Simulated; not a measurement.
What moves the field gradients of ZrO2?

Cell of run 1: a structure deposited in the COD.

```cif
data_ZrO2
_symmetry_space_group_name_H-M 'Pca2_1'
_symmetry_Int_Tables_number 29
_cell_length_a 5.2600
_cell_length_b 5.0680
_cell_length_c 5.0770
_cell_angle_alpha 90.000
_cell_angle_beta 90.000
_cell_angle_gamma 90.000
loop_
_atom_site_label
_atom_site_type_symbol
_atom_site_symmetry_multiplicity
_atom_site_Wyckoff_symbol
_atom_site_fract_x
_atom_site_fract_y
_atom_site_fract_z
Zr Zr 4 a 0.9700 0.7330 0.7500
O5 O 4 a 0.6390 0.9320 0.8940
O9 O 4 a 0.7710 0.4630 0.0000
```

One atom of each set is listed.

Relaxed positions (PBE, cell held):

Zr (0.9690, 0.7329, 0.7535)
O5 (0.6315, 0.9287, 0.8894)
O9 (0.7672, 0.4610, 0.0011)

All runs are DFT with the program (plane waves and PAW, scalar-relativistic unless spin–orbit coupling is named, Γ-centred meshes, Fermi–Dirac smearing where given) in this cell.

Run 1: PBE, atoms as given; 420 eV, 6×6×6 k-points, smearing 0.02 eV.
Run 2: PBE, atoms relaxed; 420 eV, 6×6×6 k-points, smearing 0.02 eV.
Run 3: r2SCAN, at the relaxed atoms; 500 eV, 6×6×6 k-points, smearing 0.02 eV.
Run 4: PBE with spin–orbit coupling, at the relaxed atoms; 420 eV, 6×6×6 k-points, smearing 0.02 eV.
Run 5: LDA, at the relaxed atoms; 420 eV, 6×6×6 k-points, smearing 0.02 eV.
Run 6: PBEsol, at the relaxed atoms; 420 eV, 6×6×6 k-points, smearing 0.02 eV.

(1) What does each run give, and what moves the gradients most?

Results:

(1) 

```json
{"run": "1", "Zr V_zz (η)": "-4.35 (0.88)", "O5 V_zz (η)": "-2.35 (0.61)", "O9 V_zz (η)": "2.00 (0.13)"}
{"run": "2", "Zr V_zz (η)": "4.42 (0.82)", "O5 V_zz (η)": "-2.53 (0.65)", "O9 V_zz (η)": "2.09 (0.23)"}
{"run": "3", "Zr V_zz (η)": "4.49 (0.82)", "O5 V_zz (η)": "-2.62 (0.66)", "O9 V_zz (η)": "2.22 (0.22)"}
{"run": "4", "Zr V_zz (η)": "4.43 (0.82)", "O5 V_zz (η)": "-2.53 (0.65)", "O9 V_zz (η)": "2.09 (0.23)"}
{"run": "5", "Zr V_zz (η)": "4.50 (0.82)", "O5 V_zz (η)": "-2.31 (0.82)", "O9 V_zz (η)": "2.11 (0.20)"}
{"run": "6", "Zr V_zz (η)": "4.42 (0.82)", "O5 V_zz (η)": "-2.40 (0.74)", "O9 V_zz (η)": "2.09 (0.22)"}
```

V_zz in 10²¹ V/m². Against run 1, the gradient tensors on these sites move by at most 1.49 in run 2 (Zr), 1.48 in run 3 (Zr), 1.49 in run 4 (Zr), 1.48 in run 5 (Zr), 1.48 in run 6 (Zr). Taken one at a time, the positions of the atoms (as given or relaxed) move the tensors on these sites by up to 1.49 (largest principal value of the change, on Zr), the functional (between the two that differ most) by 0.33 (O5), spin–orbit coupling by 0.01. On some sites the largest principal value moves to another axis from run to run, and the sign of V_zz can flip with it.

The cell isn't the equilibrium one in runs 1, 2, 4, 5 (calculated pressure 6, 6, 6, -7 GPa), and the entry's cell may itself be off.

Timing: 6 timed runs behind this (inputs of 12 atoms) took 4.7 to 42 s of wall time each (median 8.3 s), on 4 threads of AMD EPYC 9R45 (Zen 5). Launch command: `dft run input.yaml --threads 4 --pin off --max-ram 8192MiB --backend cpu --events-out ev --progress --plain --runs-dir out`. The hosts were shared, and the program was a development build.
